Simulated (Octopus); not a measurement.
AlRh:

```
Rh Al
1.0
     2.97732    0.00000    0.00000
     0.00000    2.97732    0.00000
     0.00000    0.00000    2.97732
Rh Al
1 1
Direct
  0.50000 0.50000 0.50000
  0.00000 0.00000 0.00000
```

The cell comes from a database or a generator and needn't be the stable form of this composition.

* Program: Octopus 16.4
* Task: single point
* Functional: PBEsol
* Potentials or basis: pseudodojo_pbesol (PseudoDojo 0.4, PBEsol)
* Grid spacing: 0.115 Å
* k mesh: 9 × 9 × 9
* Occupations: fermi-dirac, width 0.05 eV
* Spin: no spin polarisation

On this cell: largest force zero by symmetry; band gap on the k mesh none (metal or under the smearing width).

The same run follows on a disturbed copy (atoms moved at random, drawn with an rms of 0.05 Å):

```xyz
2
Lattice="2.9773 0.0000 0.0000 0.0000 2.9773 0.0000 0.0000 0.0000 2.9773" Properties=species:S:1:pos:R:3 pbc="T T T"
Rh    1.5615    1.5565    1.5215
Al   -0.0215    0.0190    0.0046
```

Task: What changes?

Result: The energy (extrapolated to zero smearing) moves by +19.4 meV/atom; largest force 0.727 eV/Å; band gap on the k mesh none (metal or under the smearing width).

Forces in eV/Å, atoms in the order of the input:
```
Rh  -0.620 -0.328 -0.191
Al   0.620  0.328  0.191
```

Timing: of two timed runs behind this (PBEsol single point; inputs of 2 atoms), the shorter needed 3.5 min of wall time and the longer 27 min, on one thread of Arm Neoverse V2. Launch command: `OMP_NUM_THREADS=1 octopus > out.log`. The hosts were shared with other jobs.
